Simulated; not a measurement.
**Measured and calculated field gradients in 6 compounds**

All runs are DFT with the program (plane waves and PAW, scalar-relativistic, PBE and r2SCAN), on database cells with the atoms relaxed or as deposited. Moments are Pyykkö's of 2017.

Q: How close do the calculations come, and do they err to one side?

A: 

```
compound           cell           quantity       unit       measured            PBE         r2SCAN
    Cu2O     Pn-3m, COD       |V_zz| at Cu  10²¹ V/m²            9.8   5.19 (-47 %)   7.72 (-21 %)
     BI3    P6_3/m, COD        |V_zz| at I  10²¹ V/m²          71.29    70.4 (-1 %)    70.4 (-1 %)
  SrTiO3     Pm-3m, COD        |V_zz| at O  10²¹ V/m²           1.62   1.30 (-20 %)    1.59 (-2 %)
  BaPbO3      Imma, COD  NQR line of 137Ba        MHz     13 (4.2 K)              –   22.0 (+69 %)
   K3VS4      Pnma, COD       |C_Q| of 51V        MHz  0.653 (300 K)  0.814 (+25 %)  0.791 (+21 %)
    MoS2  P6_3/mmc, COD       |V_zz| at Mo  10²¹ V/m²           7.09    7.62 (+7 %)    7.71 (+9 %)
```

With PBE the median miss is 20 %; 3 of 5 values come out too small, and the widest miss is that of Cu2O (-47 %). With r2SCAN the median miss is 15 %; 3 of 6 values come out too small, and the widest miss is that of BaPbO3 (+69 %). So they err to no one side.

Sources of the measured values: Cu2O: “Density functional theory-based electric field gradient database”, 2020, arXiv:2005.09255; BI3: “Density functional theory-based electric field gradient database”, 2020, arXiv:2005.09255; SrTiO3: “Density functional theory-based electric field gradient database”, 2020, arXiv:2005.09255; BaPbO3: “NQR of barium in BaBiO3 and BaPbO3”, 2001, arxiv:cond-mat/0012429; K3VS4: “Optical and Electrical Properties of A3[VS4] (A = Na, K) Synthesized via a Straightforward and Scalable Solid-State Method”, 2024, pmc:11190978; MoS2: “Density functional theory-based electric field gradient database”, 2020, arXiv:2005.09255.

The runs hold the atoms at rest and leave out spin–orbit coupling. Both functionals use the same cell, which may belong to another temperature than the measurement. Some measured values are quoted at second hand. Measured V_zz are derived from couplings or splittings with the moments and η that the source takes. Measured couplings were at hand for 39 compounds. 24 of them are left out whatever their miss, since they come out as metals or magnets in the runs, have no run on a measured cell near the calculated equilibrium, have only a rough value or a gradient under 0.3 × 10²¹ V/m²; the rows are drawn at random from the other 15, one quantity a compound.

Timing: 11 timed runs behind this (inputs of 5 to 32 atoms) needed 3.4 s to 1.7 min of wall time each (median 9.4 s), on 1 to 4 threads of various Intel Xeon processors. Launch command of the longest: `dft run input.yaml --threads 4 --pin off --max-ram 8192MiB --backend cpu --events-out ev --progress --plain --runs-dir out`. The hosts were shared, and the program was a development build.
